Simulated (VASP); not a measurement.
A run of VASP 6.6.1:

Contents of INCAR:

```
SYSTEM = NbTe2
ALGO = Normal
EDIFF = 1E-6
ENCUT = 450
GGA = PE
ISIF = 2
ISMEAR = 0
LASPH = .TRUE.
LCHARG = .FALSE.
LREAL = .FALSE.
LWAVE = .FALSE.
NBANDS = 20
NELM = 80
PREC = Accurate
SIGMA = 0.02
```

The input KPOINTS:

```
k-points
0
G
  4 4 2
  0 0 0
```

Contents of POSCAR:

```
NbTe2
1.0
    3.7204640793      0.0000000000      0.0000000000
   -1.8602320396      3.2220164065      0.0000000000
    0.0000000000      0.0000000000      7.1482664684
Te Nb
2 1
Direct
    0.3333333333      0.6666666667      0.2543677700
    0.6666666667      0.3333333333      0.7456322300
    0.0000000000      0.0000000000      0.0000000000
```

Potentials or basis: VASP PAW PBE potentials, release 64 (Te_GW, Nb_sv_GW).

Launch:

```console
$ cat potpaw_PBE.64/Te_GW/POTCAR potpaw_PBE.64/Nb_sv_GW/POTCAR > POTCAR
$ mpirun -np 1 vasp_std > vasp.out
```

Hardware: 1 thread of Intel(R) Xeon(R) Platinum 8488C (Sapphire Rapids) (shared host).

**Question.** How long does it take, and how much memory?

**Answer.** Run time: 29 s on 1 thread of Intel(R) Xeon(R) Platinum 8488C (Sapphire Rapids), with other jobs on the host, peak memory 0.19 GiB. Counts: scf iterations 15, k points 8.
